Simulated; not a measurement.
# SnPt3: how the energy converges with the cutoff

SnPt3, Pm-3m, a = 4.000 Å. The structure is a COD entry; whether it is the stable form wasn't checked. The program: PBE, PAW, cutoff varied, Γ-centred 10×10×10 mesh on 4 atoms, Gaussian smearing 0.10 eV; no spin polarisation. Single points at one geometry, the cutoff alone changed; ΔE is the energy at zero smearing over the run at 600 eV (runs within 0.3 meV/atom of it are left out). The runs up to 350 eV lie under the cutoff recommended for these PAW datasets.

| cutoff (eV) | ΔE (meV/atom) |
| --- | --- |
| 200 | 9352.25 |
| 250 | 1242.61 |
| 300 | 116.09 |
| 350 | 9.17 |
| 420 | ? |

Q: Assume ΔE falls exponentially with the cutoff, fit y = ln ΔE against x, the cutoff in eV, to the other rows, and predict the missing value.

A: y = 9.143, 7.125, 4.754, 2.216. Means x = 275.0, y = 5.8095; Σ(Δx)² = 12500, ΣΔxΔy = -578.8; the slope is their ratio. y = 18.54 − 0.04630 x, a factor of ten per 50 eV. At 420 eV this gives ΔE = 0.40 meV/atom. The run gave 2.13, a ratio of 0.19. Between neighbouring rows the decay runs from a factor of ten per 45 eV to one per 110 eV, so one exponential is only a rough guide. The fast fall gives way to a slow tail, so a fit to low cutoffs promises convergence too early.

Run times: 7 of the runs behind this (PBE single point; inputs of 4 atoms) needed 1.4 to 4.8 s of wall time each (median 2.6 s), on 2 threads (processor not recorded). The program was a development build.
